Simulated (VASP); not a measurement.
Write the native input for VASP 6.6.1 that does the following.

```yaml
Task: relaxation of cell and atoms
Functional: PBE
Potentials_or_basis: VASP PAW PBE potentials, release 64 (Ni, O)
Cutoff: 600 eV
k_mesh: 8 × 8 × 5
Occupations: fermi-dirac, width 0.05 eV
Spin: collinear spin, ferromagnetic start
Starting_moments: "[1.0, 0.0, 0.0] μB"
Further_INCAR_settings: ALGO = Fast; EDIFF = 1e-06; IBRION = 2; EDIFFG = -0.02; NSW = 60; ISIF = 3
```

The structure of NiO2 lies in POSCAR:

```
NiO2
1.0
    2.7987818650      0.0000000000      0.0000000000
   -1.3993909325      2.4238161948      0.0000000000
    0.0000000000      0.0000000000      4.6182730000
Ni O
1 2
Direct
    0.0000000000      0.0000000000      0.5000000000
    0.3333333333      0.6666666667      0.2939610000
    0.6666666667      0.3333333333      0.7060390000
```

The cell comes from a database or a generator and needn't be the stable form of this composition.

These files were run (other wordings do the same):

INCAR

```
SYSTEM = NiO2
PREC     = Accurate       ! precision mode
ENCUT    = 600            ! plane-wave cutoff, eV
EDIFF    = 1E-6           ! SCF threshold, eV
ISMEAR   = -1             ! smearing method
SIGMA    = 0.05           ! smearing width, eV
LREAL    = .False.        ! projectors in reciprocal space
LASPH    = .True.         ! aspherical terms in the spheres
NELM     = 150            ! most SCF steps
ALGO     = Fast           ! electronic algorithm
ISIF     = 3              ! what is computed and relaxed
LWAVE    = .False.        ! write WAVECAR
LCHARG   = .False.        ! write CHGCAR
ISPIN    = 2              ! spin polarisation
MAGMOM   = 1 0 0          ! initial moments
LORBIT   = 11             ! projections on sites
LMAXMIX  = 4              ! l up to which the mixer works
GGA      = PE             ! functional
IBRION   = 2              ! ionic algorithm
NSW      = 60             ! ionic steps
EDIFFG   = -0.02          ! ionic threshold
PSTRESS  = 0
```

KPOINTS

```
Automatic mesh
0
Gamma
  8 8 5
  0 0 0
```

Potentials or basis: VASP PAW PBE potentials, release 64 (Ni, O).

The run is started by

```sh
$ cat potpaw_PBE.64/Ni/POTCAR potpaw_PBE.64/O/POTCAR > POTCAR
$ mpirun -np 1 vasp_std > vasp.out
```

It gave:

| Property | Result |
| --- | --- |
| Relaxed volume | 11.41 Å³/atom |
| Relaxed cell | a = 2.824 Å, b = 2.824 Å, c = 4.956 Å, α = 90.00°, β = 90.00°, γ = 120.00° |
| Space group after relaxing (to 0.05 Å) | P-3m1 (No. 164) |
| Energy gained by relaxing | 5.5 meV/atom |
| Ionic steps | 21 |
| Pressure after relaxing | 0.0 GPa |
| Largest force after relaxing | 0.020 eV/Å |
| Band gap on the k mesh | 1.06 eV, indirect (least direct gap 1.29 eV) |
| Net moment | 0.00 μB per cell |
| Valence electrons inside the program's atomic spheres | Ni 9.46; O 4.91 |

Caveat: an odd mesh through Γ misses points on the zone boundary, where band edges often lie.

Wall time 12 min on 1 thread of AMD EPYC 7R43 64-Core Processor (Zen 3), with other jobs on the host, peak memory 0.17 GiB.
